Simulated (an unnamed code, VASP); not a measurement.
W2C: VASP beside the unnamed code

INCAR

```
PREC     = Accurate       # precision mode
ENCUT    = 600            # plane-wave cutoff, eV
EDIFF    = 1E-6           # SCF threshold, eV
ISMEAR   = 0              # smearing method
SIGMA    = 0.1            # smearing width, eV
LREAL    = F              # projectors in reciprocal space
LASPH    = T              # aspherical terms in the spheres
NELM     = 100            # most SCF steps
ALGO     = Normal         # electronic algorithm
ISIF     = 3              # what is computed and relaxed
LWAVE    = F              # write WAVECAR
LCHARG   = F              # write CHGCAR
GGA      = PE             # functional
IBRION   = 2              # ionic algorithm
NSW      = 80             # ionic steps
EDIFFG   = -0.05          # ionic threshold
```

The input KPOINTS:

```
Automatic mesh
0
Gamma
  9 9 4
```

The input POSCAR:

```
W2C
1.0
    3.1163778120      0.0000000000      0.0000000000
   -1.5581889060      2.6988623530      0.0000000000
    0.0000000000      0.0000000000      4.9550825292
W C
2 1
Direct
    0.6666666667      0.3333333333      0.7504118685
    0.3333333333      0.6666666667      0.2495881315
    0.0000000000      0.0000000000      0.0000000000
```

Input for the unnamed code:

```yaml
crystal:
  lattice:
    - [3.116377812, 0.0, 0.0]
    - [-1.558188906, 2.698862353, 0.0]
    - [0.0, 0.0, 4.9550825292]
  atoms:
    - { symbol: W, position: [0.6666666667, 0.3333333333, 0.7504118685] }
    - { symbol: W, position: [0.3333333333, 0.6666666667, 0.2495881315] }
    - { symbol: C, position: [0.0, 0.0, 0.0] }
basis:
  ecutwfc: 420
kpoints:
  mp_grid: { grid: [9, 9, 4] }
hamiltonian:
  xc: pbe
scf:
  occupations: { method: gaussian, width: 0.1 }
output:
  forces: true
  stress: true
  eigenvalues: true
relax:
  adjacent_minimum: "off"
  f_tol: 0.05
  max_steps: 60
  cell: { stress_tol: 0.5 }
```

Alike in both runs: task relaxation of cell and atoms; functional PBE; k mesh 9 × 9 × 4; occupations gaussian, width 0.1 eV; no spin polarisation.

|  | VASP | unnamed code |
| --- | --- | --- |
| version | VASP 6.6.1 | unnamed code |
| potentials or method | VASP PAW PBE potentials, release 64 (W_sv, C) | scalar-relativistic, plane waves, PAW |
| plane-wave cutoff (eV) | 600 | 420 |
| valence electrons in the cell | 32 | 32 |

|  | VASP | unnamed code | unnamed code less VASP |
| --- | --- | --- | --- |
| gap on the k mesh at the Fermi level, each at its own relaxed structure (eV) | none | none | - |
| relaxed volume (Å³/atom) | 12.69 | 12.66 | -0.027 |
| relaxed cell length with the largest relative difference (Å) | 4.687 | 4.682 | -0.0042 |
| energy change over the relaxation (meV/atom) | -110 | -114 | -4.0 |

A gap of «none» marks a metal or a gap that the smearing closes.

 Spin-orbit coupling is left out, which matters for the levels of W.
